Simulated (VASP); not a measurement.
# Cu3N (Pm-3m) in VASP: notebook

One crystal, Cu3N, is run at these levels: HSE06, PBE; tasks: single point.

Everything below comes from runs of VASP 6.6.1. Logs are shortened: lines on timing, memory, paths and dates and some standing lists are left out, and cuts for length are marked.

## 1. The structure

The structure is cubic, space group Pm-3m (No. 221). Conventional cell: a = 3.807 Å, b = 3.807 Å, c = 3.807 Å, α = 90.00°, β = 90.00°, γ = 90.00°. Cu (site symmetry 4/mmm) has 2 N at 1.90 Å as nearest neighbours. N (site symmetry m-3m) has 6 Cu at 1.90 Å as nearest neighbours.

## 2. Single point, HSE06

Input file POSCAR:

```
Cu3N
1.0
    3.8070000000      0.0000000000      0.0000000000
    0.0000000000      3.8070000000      0.0000000000
    0.0000000000      0.0000000000      3.8070000000
Cu N
3 1
Direct
    0.0000000000      0.0000000000      0.5000000000
    0.0000000000      0.5000000000      0.0000000000
    0.5000000000      0.0000000000      0.0000000000
    0.0000000000      0.0000000000      0.0000000000
```

Input file INCAR.step1:

```
PREC = Accurate ; ENCUT = 400
EDIFF = 1E-5 ; ISMEAR = 0
SIGMA = 0.01 ; LREAL = False
LASPH = True ; NELM = 100
ALGO = Normal ; ISIF = 2
LWAVE = True ; LCHARG = False
NBANDS = 27 ; NKRED = 1
GGA = PE
```

Input file INCAR.step2:

```
PREC = Accurate ; ENCUT = 400
EDIFF = 1E-6 ; ISMEAR = 0
SIGMA = 0.01 ; LREAL = False
LASPH = True ; NELM = 100
ALGO = Normal ; ISIF = 2
LWAVE = False ; LCHARG = False
GGA = PE ; LHFCALC = True
HFSCREEN = 0.2 ; PRECFOCK = Fast
NBANDS = 27 ; NKRED = 1
ISTART = 1
```

Input file KPOINTS:

```
regular mesh
0
Gamma
  5 5 5
```

Potentials or basis: VASP PAW PBE potentials, release 64 (Cu, N).

Started as:

```console
$ cat potpaw_PBE.64/Cu/POTCAR potpaw_PBE.64/N/POTCAR > POTCAR
$ cp INCAR.step1 INCAR
$ mpirun -np 1 vasp_std > vasp.out
$ cp INCAR.step2 INCAR
$ mpirun -np 1 vasp_std > vasp.out
```

OUTCAR:

```text
PREC = Accurate
   ENCUT = 400
   EDIFF = 1E-6
   ISMEAR = 0
   LREAL = False
   LASPH = True
   NELM = 100
   ISIF = 2
   GGA = PE
   LHFCALC = True
   HFSCREEN = 0.2
   PRECFOCK = Fast
   NKRED = 1
   ISTART = 1

 Found     10 irreducible k-points:

 Following reciprocal coordinates:
            Coordinates               Weight
  0.000000  0.000000  0.000000      1.000000
  0.200000  0.000000  0.000000      6.000000
  0.400000  0.000000  0.000000      6.000000
  0.200000  0.200000  0.000000     12.000000
  0.400000  0.200000  0.000000     24.000000
  0.400000  0.400000  0.000000     12.000000
   k-points           NKPTS =     10   k-points in BZ     NKDIM =    125   number of bands    NBANDS=     27
   number of dos      NEDOS =    301   number of ions     NIONS =      4
   total plane-waves  NPLWV =  21952
   dimension x,y,z NGX =    28 NGY =   28 NGZ =   28
   dimension x,y,z NGXF=    56 NGYF=   56 NGZF=   56
   ions per type =               3   1
   NGX,Y,Z   is equivalent  to a cutoff of  12.23, 12.23, 12.23 a.u.
   NGXF,Y,Z  is equivalent  to a cutoff of  24.45, 24.45, 24.45 a.u.
 SYSTEM =  unknown system
   PREC   = accura    normal or accurate (medium, high low for compatibility)
   ISTART =      1    job   : 0-new  1-cont  2-samecut
   ICHARG =      0    charge: 1-file 2-atom 10-const
   ISPIN  =      1    spin polarized calculation?
   LNONCOLLINEAR =      F non collinear calculations
   LSORBIT =      F    spin-orbit coupling
   LASPH  =      T    aspherical Exc in radial PAW
   ENCUT  =  400.0 eV  29.40 Ry    5.42 a.u.   6.21  6.21  6.21*2*pi/ulx,y,z
   NELM   =    100;   NELMIN=  2; NELMDL=  0     # of ELM steps
   EDIFF  = 0.1E-05   stopping-criterion for ELM
   LREAL  =      F    real-space projection
   EDIFFG = 0.1E-04   stopping-criterion for IOM
   NSW    =      0    number of steps for IOM
   IBRION =     -1    ionic relax: 0-MD 1-quasi-New 2-CG
   NFREE  =      0    steps in history (QN), initial steepest desc. (CG)
   ISIF   =      2    stress and relaxation
   ISYM   =      3    0-nonsym 1-usesym 2-fastsym
   POTIM  = 0.5000    time-step for ionic-motion
   TEBEG  =    0.0;   TEEND  =   0.0 temperature during run
   PSTRESS=    0.0 pullay stress
   NELECT =      38.0000    total number of electrons
   NUPDOWN=      -1.0000    fix difference up-down
   EMIN   =  10.00;   EMAX   =-10.00  energy-range for DOS
   EFERMI =   0.00;   METHOD = LEGACY
   ISMEAR =     0;   SIGMA  =   0.01  broadening in eV -4-tet -1-fermi 0-gaus
   EFERMI_NEDOS =   21; number of points for ismear=-14 and -15
   IALGO  =     38    algorithm
   IMIX   =      1    mixing-type and parameters
     AMIX     =   0.40;   BMIX     =  1.00
     AMIX_MAG =   1.60;   BMIX_MAG =  1.00
  volume/ion in A,a.u.               =      13.79        93.09
  Fermi-wavevector in a.u.,A,eV,Ry     =   1.445728  2.732029 28.437924  2.090128
  Thomas-Fermi vector in A             =   2.563877
   LORBIT       =      0    0 simple, 1 ext, 2 COOP (PROOUT), +10 PAW based schemes
   GGA     = PE    functional components
   LHFCALC =     T    Hartree Fock is set to
   PRECFOCK=fast      Normal, Fast or Accurate (Low or Medium for compatibility)
   ENCUT4O =  -1.0   cutoff for four orbital integrals eV
   NKREDX  =     1    reduce k-point grid by
   NKREDY  =     1    reduce k-point grid by
   NKREDZ  =     1    reduce k-point grid by
   AEXX    =    0.2500 exact exchange contribution
   HFSCREEN=    0.2000 screening length (either q_TF or 0.3 A-1)
   HFSCREENC=   0.2000 screening length for correlation (either q_TF or 0.3 A-1)
   ENCUTFOCK=  -1.0 apply spherical cutoff to Coloumb kernel
   IVDW    =     0    specifies the selected vdW correction
   LEPSILON=     F    determine dielectric tensor
   LRPA    =     F    only Hartree local field effects (RPA)
 non-spin polarized calculation
 Gauss-broadening in eV      SIGMA  =   0.01
  energy-cutoff  :      400.00
  volume of cell :       55.18
 maximum number of plane-waves:      1021
 NGX is ok and might be reduce to    28
  NGX = 14; NGY = 14; NGZ = 14

 number of electron      37.9999908 magnetization

 Free energy of the ion-electron system (eV)
  ---------------------------------------------------
  ext. energy  EPLUGINS =         0.00000000
  ---------------------------------------------------
  free energy    TOTEN  =       -20.50679771 eV

  energy without entropy =      -20.50679771  energy(sigma->0) =      -20.50679771

 E-fermi :   3.8178     XC(G=0):  -8.8344

 val. band max:        3.7630853804   @ k =   0.4000   0.4000   0.4000
 cond. band min:       6.0644636624   @ k =   0.4000   0.4000   0.0000
 fundamental gap:      2.3013782820
 Fermi energy:         3.8178492994

 k-point     1 :       0.0000    0.0000    0.0000
  band No.  band energies     occupation
      1     -14.0451      2.00000
      2      -1.5047      2.00000
      3      -0.6978      2.00000
      4      -0.6978      2.00000
      5      -0.6978      2.00000
      6      -0.6884      2.00000
[... 19 lines left out ...]
     26      18.3396      0.00000
     27      18.3396      0.00000

 k-point     2 :       0.2000    0.0000    0.0000
  band No.  band energies     occupation
      1     -13.8979      2.00000
      2      -2.0909      2.00000
      3      -1.3441      2.00000
      4      -1.3441      2.00000
      5      -1.0672      2.00000
      6      -0.6587      2.00000
[... 19 lines left out ...]
     26      16.4037      0.00000
     27      16.8573      0.00000

 k-point     3 :       0.4000    0.0000    0.0000
  band No.  band energies     occupation
      1     -13.6387      2.00000
      2      -3.4385      2.00000
      3      -1.7557      2.00000
      4      -1.7557      2.00000
      5      -0.5909      2.00000
      6      -0.4708      2.00000
[... 19 lines left out ...]
     26      15.4316      0.00000
     27      15.4316      0.00000

 k-point     4 :       0.2000    0.2000    0.0000
  band No.  band energies     occupation
      1     -13.7500      2.00000
      2      -2.3203      2.00000
      3      -2.2656      2.00000
      4      -1.6850      2.00000
      5      -0.7737      2.00000
      6      -0.4604      2.00000
[... 19 lines left out ...]
     26      15.7492      0.00000
     27      16.0427      0.00000

 k-point     5 :       0.4000    0.2000    0.0000
  band No.  band energies     occupation
      1     -13.4885      2.00000
      2      -3.5400      2.00000
      3      -2.5575      2.00000
      4      -2.0280      2.00000
      5      -0.3009      2.00000
      6      -0.2153      2.00000
[... 19 lines left out ...]
     26      14.9443      0.00000
     27      16.7132      0.00000

 k-point     6 :       0.4000    0.4000    0.0000
  band No.  band energies     occupation
      1     -13.2227      2.00000
      2      -3.6960      2.00000
      3      -3.6849      2.00000
      4      -2.3345      2.00000
      5       0.0679      2.00000
      6       0.1236      2.00000
[... 19 lines left out ...]
     26      16.2062      0.00000
     27      17.9671      0.00000

 [... further k-points ...]
[... 5 lines left out ...]
  --------------------------------------------------------------------------------------
  -------------------------------------------------------------------------------------
  Total       -0.2545783     -0.2545783     -0.2545783      0.0000000      0.0000000     -0.0000000
  in kB       -7.3923627     -7.3923627     -7.3923627      0.0000000      0.0000000     -0.0000000
  external PRESSURE =      -7.3923627 kB  Pullay stress =       0.0000000 kB

 VOLUME and BASIS-vectors are now :
 -----------------------------------------------------------------------------
  energy-cutoff  :      400.00
  volume of cell :       55.18
      direct lattice vectors                 reciprocal lattice vectors
     3.807000000  0.000000000  0.000000000     0.262674022  0.000000000  0.000000000
     0.000000000  3.807000000  0.000000000     0.000000000  0.262674022  0.000000000
     0.000000000  0.000000000  3.807000000     0.000000000  0.000000000  0.262674022

 POSITION                                       TOTAL-FORCE (eV/Angst)
 -----------------------------------------------------------------------------------
      0.00000      0.00000      1.90350         0.000000      0.000000      0.000000
      0.00000      1.90350      0.00000         0.000000      0.000000      0.000000
      1.90350      0.00000      0.00000         0.000000      0.000000      0.000000
      0.00000      0.00000      0.00000         0.000000      0.000000      0.000000
 -----------------------------------------------------------------------------------
    total drift:                               -0.000021      0.000003     -0.000004

  FREE ENERGIE OF THE ION-ELECTRON SYSTEM (eV)
  ---------------------------------------------------
  free  energy   TOTEN  =       -20.5067977083 eV

  energy  without entropy=      -20.5067977083  energy(sigma->0) =      -20.50679771
```

OSZICAR.step1:

```text
N       E                     dE             d eps       ncg     rms          rms(c)
DAV:   1     0.276075613805E+03    0.27608E+03   -0.14812E+04   540   0.185E+03
DAV:   2     0.915577272382E+01   -0.26692E+03   -0.25428E+03   546   0.339E+02
DAV:   3    -0.217500259451E+02   -0.30906E+02   -0.29732E+02   704   0.145E+02
DAV:   4    -0.229993420025E+02   -0.12493E+01   -0.12403E+01   756   0.313E+01
DAV:   5    -0.230120490734E+02   -0.12707E-01   -0.12705E-01   702   0.313E+00    0.156E+01
DAV:   6    -0.206602146961E+02    0.23518E+01   -0.35545E+01   722   0.130E+02    0.100E+01
DAV:   7    -0.184076485565E+02    0.22526E+01   -0.92130E+00   659   0.723E+01    0.266E+00
DAV:   8    -0.184281072578E+02   -0.20459E-01   -0.64298E-01   635   0.534E+00    0.150E+00
DAV:   9    -0.184043861949E+02    0.23721E-01   -0.31974E-02   713   0.241E+00    0.295E-01
DAV:  10    -0.184035474252E+02    0.83877E-03   -0.90934E-03   742   0.142E+00    0.126E-01
DAV:  11    -0.184033745680E+02    0.17286E-03   -0.13252E-03   737   0.601E-01    0.567E-02
DAV:  12    -0.184033298065E+02    0.44762E-04   -0.26879E-04   764   0.169E-01    0.878E-03
DAV:  13    -0.184033310017E+02   -0.11952E-05   -0.24328E-05   514   0.429E-02
   1 F= -.18403331E+02 E0= -.18403331E+02  d E =-.216553E-67
```

It took 11 min on 1 thread of Intel Xeon Platinum 8488C (Sapphire Rapids), shared host; peak memory 0.26 GiB.

These settings aren't checked as converged: the numbers below hold their error.

Results:

```
Free energy            : -20.5068 eV
Band gap on the k mesh : 2.30 eV, indirect (least direct gap 2.79 eV)
```

Caveat: the cutoff is under 1.25 times the usual one of these potentials, so pressure, stress and relaxed cells hold a basis-set (Pulay) error; the PAW data sets were made with another functional, which shifts forces and pressure a little; an odd mesh through Γ misses points on the zone boundary, where band edges often lie.

[end of part 1 of 2]
